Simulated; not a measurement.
The system is EuZn2P2.

```
CELL_PARAMETERS angstrom
4.06419 0.00000 0.00000
-2.03209 3.51969 0.00000
0.00000 0.00000 6.91073
ATOMIC_POSITIONS crystal
Eu 0.00000 0.00000 0.00000
Zn 0.33333 0.66667 0.63406
Zn 0.66667 0.33333 0.36594
P 0.33333 0.66667 0.27023
P 0.66667 0.33333 0.72977
```

The cell is a database's computed one.

Base run:

| Item | Value |
| --- | --- |
| Program | unnamed code |
| Functional | LDA |
| Potentials or basis | all-electron LAPW, scalar-relativistic |
| Cutoff | 235 eV (chosen from the basis error) |
| Basis error allowed | 0.002 eV/atom |
| k mesh | 8 × 8 × 4 |
| Occupations | fermi-dirac, width 0.05 eV |
| Spin | collinear spin, ferromagnetic start |
| Starting moments | [7.0, 0.0, 0.0, 0.0, 0.0] μB |

Its results: pressure -5.6 GPa; net moment 6.99 μB per cell; site moments Eu +6.82; Zn +0.01; P -0.02 μB; largest force 0.058 eV/Å.

Question: The run is repeated on the same cell with these changes: functional from LDA to PBEsol. What comes out?

Answer: Pressure -3.1 GPa; net moment 6.99 μB per cell; site moments Eu +6.83; Zn +0.01; P -0.02 μB; largest force 0.133 eV/Å.

PBEsol binds less tightly than LDA, so the same cell stands under more pressure.

Caveats: an open f shell can end in a state above the lowest; a cell with one magnetic atom can't hold antiferromagnetic order, which such compounds often take.

Wall times with 5 atoms in the input: PBEsol band structure, 42 s; LDA band structure, 44 s. They ran on 4 threads of Arm Neoverse V2. Launch command: `dft run input.yaml --threads 4 --pin off --max-ram 14336MiB --backend cpu --events-out ev --progress --plain --runs-dir out`. This isn't a like-for-like benchmark. The hosts were shared, so the times are rough. The program was a development build.
